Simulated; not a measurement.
Geometry optimisation: input, command and trajectory.

```yaml
crystal:
  lattice:
    - [11.2, 0.0, 0.0]
    - [0.0, 9.3, 0.0]
    - [0.0, 0.0, 4.2700847117]
  atoms:
    - { symbol: Al, position: [0.3999198896, 0.5, 0.0], spin: 0.5 }
    - { symbol: P, position: [0.3999198896, 0.5, 0.5], spin: 0.5 }
    - { symbol: P, position: [0.6000801104, 0.5, 0.0], spin: 0.5 }
    - { symbol: Al, position: [0.6000801104, 0.5, 0.5], spin: 0.5 }
basis:
  ecutwfc: 500
kpoints:
  mp_grid: { grid: [1, 1, 15] }
hamiltonian:
  xc: r2scan
scf:
  occupations: { method: gaussian, width: 0.05 }
output:
  forces: true
  stress: true
  eigenvalues: true
  populations: true
  write_density: true
  write_potential: true
  elf: true
  volumetric_format: npy
magnetization:
  spin_polarized: true
relax:
  adjacent_minimum: "off"
  f_tol: 0.01
  max_steps: 45
  cell: { fix: [a, b, alpha, beta, gamma], stress_tol: 0.03 }
```

```bash
dft run input.yaml --threads 2 --pin off --max-ram 5120MiB --backend cpu --events-out ev --progress --plain --runs-dir out
```

Computed with an electronic-structure code, DFT r2SCAN, scalar-relativistic, plane waves, PAW.

Of 9 frames 9 are shown, positions in Å and forces in eV/Å; the SCF threshold varies from step to step. Steps run on the plane waves of an earlier cell, with a Pulay correction in the pressure. The basis is chosen afresh for the last frame, the zero of the energies, and can be on the way; energy and pressure step there, also at an unchanged geometry. The mark taken_back stands on steps that the optimiser undid.

```xyz
4
Lattice="11.2000 0.0000 0.0000 0.0000 9.3000 0.0000 0.0000 0.0000 4.2701" Properties=species:S:1:pos:R:3:forces:R:3 pbc="T T T" step=1 free_energy_over_end_meV_per_atom=352.05 pressure_GPa=2.44
Al    4.4791    4.6500    0.0000   -0.2060    0.0000    0.0000
P     4.4791    4.6500    2.1350   -2.2430    0.0000    0.0000
P     6.7209    4.6500    0.0000    2.2430    0.0000    0.0000
Al    6.7209    4.6500    2.1350    0.2060    0.0000    0.0000
4
Lattice="11.2000 0.0000 0.0000 0.0000 9.3000 0.0000 0.0000 0.0000 4.4217" Properties=species:S:1:pos:R:3:forces:R:3 pbc="T T T" step=2 free_energy_over_end_meV_per_atom=137.79 pressure_GPa=0.26
Al    4.5756    4.6500    0.0000    0.6170    0.0000    0.0000
P     4.3073    4.6500    2.2109   -0.7910    0.0000    0.0000
P     6.8927    4.6500    0.0000    0.7910    0.0000    0.0000
Al    6.6244    4.6500    2.2109   -0.6170    0.0000    0.0000
4
Lattice="11.2000 0.0000 0.0000 0.0000 9.3000 0.0000 0.0000 0.0000 4.4080" Properties=species:S:1:pos:R:3:forces:R:3 pbc="T T T" step=3 free_energy_over_end_meV_per_atom=48.94 pressure_GPa=-0.56
Al    4.7607    4.6500    0.0000    0.1660    0.0000    0.0000
P     4.1139    4.6500    2.2040   -0.0880    0.0000    0.0000
P     7.0861    4.6500    0.0000    0.0880    0.0000    0.0000
Al    6.4393    4.6500    2.2040   -0.1660    0.0000    0.0000
4
Lattice="11.2000 0.0000 0.0000 0.0000 9.3000 0.0000 0.0000 0.0000 4.2122" Properties=species:S:1:pos:R:3:forces:R:3 pbc="T T T" step=4 free_energy_over_end_meV_per_atom=8.27 pressure_GPa=-0.12
Al    4.7945    4.6500    0.0000    0.3880    0.0000    0.0000
P     4.0212    4.6500    2.1061   -0.0940    0.0000    0.0000
P     7.1788    4.6500    0.0000    0.0940    0.0000    0.0000
Al    6.4055    4.6500    2.1061   -0.3880    0.0000    0.0000
4
Lattice="11.2000 0.0000 0.0000 0.0000 9.3000 0.0000 0.0000 0.0000 4.0577" Properties=species:S:1:pos:R:3:forces:R:3 pbc="T T T" step=5 free_energy_over_end_meV_per_atom=43.04 pressure_GPa=-0.02 taken_back
Al    4.9378    4.6500    0.0000   -1.1620    0.0000    0.0000
P     3.8570    4.6500    2.0288    0.6830    0.0000    0.0000
P     7.3430    4.6500    0.0000   -0.6830    0.0000    0.0000
Al    6.2622    4.6500    2.0288    1.1620    0.0000    0.0000
4
Lattice="11.2000 0.0000 0.0000 0.0000 9.3000 0.0000 0.0000 0.0000 4.1680" Properties=species:S:1:pos:R:3:forces:R:3 pbc="T T T" step=6 free_energy_over_end_meV_per_atom=1.11 pressure_GPa=-0.02
Al    4.8280    4.6500    0.0000    0.1260    0.0000    0.0000
P     3.9886    4.6500    2.0840   -0.0700    0.0000    0.0000
P     7.2114    4.6500    0.0000    0.0700    0.0000    0.0000
Al    6.3720    4.6500    2.0840   -0.1260    0.0000    0.0000
4
Lattice="11.2000 0.0000 0.0000 0.0000 9.3000 0.0000 0.0000 0.0000 4.1354" Properties=species:S:1:pos:R:3:forces:R:3 pbc="T T T" step=7 free_energy_over_end_meV_per_atom=0.12 pressure_GPa=-0.03
Al    4.8418    4.6500    0.0000    0.0410    0.0000    0.0000
P     3.9564    4.6500    2.0677    0.0660    0.0000    0.0000
P     7.2436    4.6500    0.0000   -0.0660    0.0000    0.0000
Al    6.3582    4.6500    2.0677   -0.0410    0.0000    0.0000
4
Lattice="11.2000 0.0000 0.0000 0.0000 9.3000 0.0000 0.0000 0.0000 4.1405" Properties=species:S:1:pos:R:3:forces:R:3 pbc="T T T" step=8 free_energy_over_end_meV_per_atom=-0.04 pressure_GPa=0.01
Al    4.8436    4.6500    0.0000    0.0010    0.0000    0.0000
P     3.9656    4.6500    2.0702   -0.0010    0.0000    0.0000
P     7.2344    4.6500    0.0000    0.0010    0.0000    0.0000
Al    6.3564    4.6500    2.0702   -0.0010    0.0000    0.0000
4
Lattice="11.2000 0.0000 0.0000 0.0000 9.3000 0.0000 0.0000 0.0000 4.1405" Properties=species:S:1:pos:R:3:forces:R:3 pbc="T T T" step=9 free_energy_over_end_meV_per_atom=0.00 pressure_GPa=0.01
Al    4.8436    4.6500    0.0000    0.0010    0.0000    0.0000
P     3.9656    4.6500    2.0702   -0.0020    0.0000    0.0000
P     7.2344    4.6500    0.0000    0.0020    0.0000    0.0000
Al    6.3564    4.6500    2.0702   -0.0010    0.0000    0.0000
```

It took 4.3 min on 2 threads of Intel(R) Xeon(R) Platinum 8259CL CPU @ 2.50GHz (Skylake/Cascade Lake) (shared host), peak memory 1.7 GiB.